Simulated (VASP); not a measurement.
The system is MnN.

```
CELL_PARAMETERS angstrom
0.00000 2.11547 2.11547
2.11547 0.00000 2.11547
2.11547 2.11547 0.00000
ATOMIC_POSITIONS crystal
Mn 0.00000 0.00000 0.00000
N 0.75000 0.75000 0.75000
```

Measurements of this composition are mostly on another form, of space group No. 139.

Base run:

```yaml
Program: VASP 6.6.1
Functional: PBE
Potentials_or_basis: VASP PAW PBE potentials, release 64 (Mn_pv, N)
Cutoff: 520 eV
k_mesh: 8 × 8 × 8
Occupations: fermi-dirac, width 0.05 eV
Spin: collinear spin, ferromagnetic start
Starting_moments: "[4.0, 0.0] μB"
```

Its results: band gap on the k mesh none (metal or under the smearing width); pressure 10.5 GPa; net moment 0.93 μB per cell; site moments Mn +0.95; N -0.04 μB.

Q: The run is repeated on the same cell with these changes: hubbard terms from none to Mn d U = 4 eV. What comes out?

A: Band gap on the k mesh none (metal or under the smearing width); pressure 55.2 GPa; net moment 3.25 μB per cell; site moments Mn +3.36; N -0.17 μB.

Caveats: a cell with one magnetic atom can't hold antiferromagnetic order, which such compounds often take; the moment fell far below its start of 4 μB, so a state of higher moment may lie lower in energy (some runs); the pressure on the cell as given is tens of GPa (some runs).

Wall times with 2 atoms in the input: PBE+U single point, 13 s; PBE single point, 14 s. They ran on one MPI rank of Intel Xeon Platinum 8488C (Sapphire Rapids). Launch command: `mpirun -np 1 vasp_std > vasp.out`. Each time covers all that its run computed. The hosts were shared with other jobs, which can slow a run.
